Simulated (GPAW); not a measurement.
## TaC: single point with PBE+U

Crystal: TaC.

```
Ta C
1.0
     0.00000    2.22300    2.22300
     2.22300    0.00000    2.22300
     2.22300    2.22300    0.00000
Ta C
1 1
Direct
  0.00000 0.00000 0.00000
  0.50000 0.50000 0.50000
```

```
Program             : GPAW 26.7.0
Task                : single point
Functional          : PBE
Potentials or basis : GPAW PAW data sets (gpaw-data 1.2.1)
Cutoff              : 600 eV
Basis               : pw
k mesh              : 8 × 8 × 8
Occupations         : fermi-dirac, width 0.01 eV
Spin                : no spin polarisation
Hubbard terms       : Ta d U = 4.5 eV
```

The pressure is 19.1 GPa and the band gap on the k mesh is none (metal or under the smearing width).

Levels at points of the mesh, in eV from the Fermi level:
```
           k point  band 7  band 8  band 9  band 10  band 11  band 12
(0.00, 0.00, 0.00)   -1.29   -1.29   -1.06    -1.06    -1.06     0.38
(0.50, 0.50, 0.00)   -4.69   -2.39   -2.39     2.38     4.40     4.40
(0.50, 0.50, 0.50)   -5.86   -5.86    2.91     2.91     3.68     4.58
```

Wall time 14 s on 1 thread of Arm Neoverse V1 (shared host), peak memory 0.14 GiB.

Caveat: the cutoff is short for stress and forces, so pressures can be off by a GPa or more; U without spin polarisation on a metal has little footing; the U is typed as a test and isn't derived for this compound. Spin-orbit coupling is left out, which matters for the levels of Ta.
